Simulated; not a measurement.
ZnSO4:

```
Zn S O
1.0
     0.00000    3.87280    3.87280
     3.87280    0.00000    3.87280
     3.87280    3.87280    0.00000
Zn S O
1 1 4
Direct
  0.75000 0.75000 0.75000
  0.00000 0.00000 0.00000
  0.32488 0.89171 0.89171
  0.89171 0.32488 0.89171
  0.89171 0.89171 0.89171
  0.89171 0.89171 0.32488
```

The cell comes from a database or a generator and needn't be the stable form of this composition.

| Property | Result |
| --- | --- |
| Program | unnamed code |
| Task | relaxation of cell and atoms |
| Functional | LDA |
| Potentials or basis | built-in PAW |
| Cutoff | 420 eV (not typed: the program's choice for these potentials) |
| k mesh | 6 × 6 × 6 |
| Occupations | fermi-dirac, width 0.05 eV |
| Spin | no spin polarisation |

At the start: volume 19.36 Å³/atom.

Problem. How do energy, volume and symmetry change on relaxing?

Solution. It ends after 7 steps and the volume is 19.06 Å³/atom (-1.6 %); space group F-43m (No. 216, to 0.05 Å).

Step by step:
| step | energy change (eV) | largest force (eV/Å) | volume (Å³) |
| --- | --- | --- | --- |
| 1 | 0.0000 | 0.9641 | 116.17 |
| 2 | -0.0253 | 0.5241 | 115.32 |
| 3 | -0.0377 | 0.0045 | 114.39 |
| 4 | -0.0374 | 0.0010 | 114.47 |
| 5 | -0.0318 | 0.0005 | 114.47 |
| 6 | -0.0322 | 0.0001 | 114.37 |
| 7 | -0.0319 | 0.0001 | 114.37 |

Final structure:
```xyz
6
Lattice="0.0000 3.8526 3.8526 3.8526 0.0000 3.8526 3.8526 3.8526 0.0000" Properties=species:S:1:pos:R:3 pbc="T T T"
Zn    5.7789    5.7789    5.7789
S     0.0000    0.0000    0.0000
O     6.8612    4.6967    4.6967
O     4.6967    6.8612    4.6967
O     6.8612    6.8612    6.8612
O     4.6967    4.6967    6.8612
```

Caveat: the plane-wave basis is chosen anew once the cell has moved, so the energies of steps on either side of that aren't comparable; the pressure holds a Pulay correction of +0.6 GPa for the finite cutoff; the PAW data sets come from PBE, with cores solved anew for the run's functional, which leaves a small shift of forces and pressure.

Time and hardware: a run of the LDA cell relaxation behind this (6 atoms in its input) took 20 s of wall time on one thread of Intel Xeon at 2.3 GHz, with a peak memory of 0.38 GiB. The command was `dft run input.yaml --threads 1 --pin off --max-ram 3584MiB --backend cpu --events-out ev --progress --plain --runs-dir out`. The host was shared, so the time is rough. The program was a development build.
